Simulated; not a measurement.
## GdIn: levels along high-symmetry lines

```
CELL_PARAMETERS angstrom
3.83809 0.00000 0.00000
0.00000 3.83809 0.00000
0.00000 0.00000 3.71191
ATOMIC_POSITIONS crystal
Gd 0.00000 0.00000 0.00000
In 0.50000 0.50000 0.50000
```

Atoms are numbered in the order listed.

The conventional cell has a = 3.838 Å, b = 3.838 Å, c = 3.712 Å, α = 90.00°, β = 90.00°, γ = 90.00°. Gd (atom 1) is surrounded by 8 In at 3.29 Å and 2 Gd at 3.71 Å. In (atom 2) has 8 Gd at 3.29 Å and 2 In at 3.71 Å as nearest neighbours.

Structure from Materials Project entry mp-19819 (possibly hypothetical), not relaxed further.

Where the f shell is localised, expect the real compound to differ from this run without U.

The magnetic state is the one reached from the start moments; no search over orders was made, so it needn't be the ground state.

Spin–orbit coupling is left out, though it moves levels of the heavy atoms by tenths of an eV or more.

All numbers below come from DFT, PBEsol, all-electron LAPW, scalar-relativistic.

Sampling and basis: a Γ-centred 9×9×9 k mesh, Fermi–Dirac smearing of 0.05 eV, basis error target 0.25 meV/atom, spin-polarised from start moments Gd1 7 μB, ending with a cell moment of 7.20 μB.

Points in fractions of the reciprocal vectors of this cell: Γ (0, 0, 0), X (0, 0.5, 0), M (0.5, 0.5, 0), Z (0, 0, 0.5), R (0, 0.5, 0.5), A (0.5, 0.5, 0.5). The path joins them by straight lines in the order Γ–X–M–Γ–Z–R–A–Z–X; legs that retrace an earlier one aren't tabulated. Energies are in eV from the Fermi level.

List the spin-up levels at Z between -8 and 3.5 eV.

-5.44, -4.66, -4.64 (×2), -4.61, -4.60 (×3), -4.11, -0.15, 0.33 (×2), 3.39.

List the spin-up levels at X between -8 and 3.5 eV.

-5.65, -4.67, -4.65, -4.64, -4.63, -4.61 (×2), -4.60, -4.19, -0.30, 0.30, 0.76.

List the spin-down levels at A between -8 and 3.5 eV.

-2.82, -2.33, -2.32 (×2), 0.44, 0.45 (×2), 0.52, 0.53 (×2), 0.77.

What is the band gap?

none: bands cross the Fermi level, a metal.

The run behind this (2 atoms in its input) took 1.9 min of wall time on one thread (processor not recorded). The command was `dft run input.yaml --threads 1 --pin off --max-ram 3072MiB --backend cpu --events-out ev --progress --plain --runs-dir out`. The program was a development build.
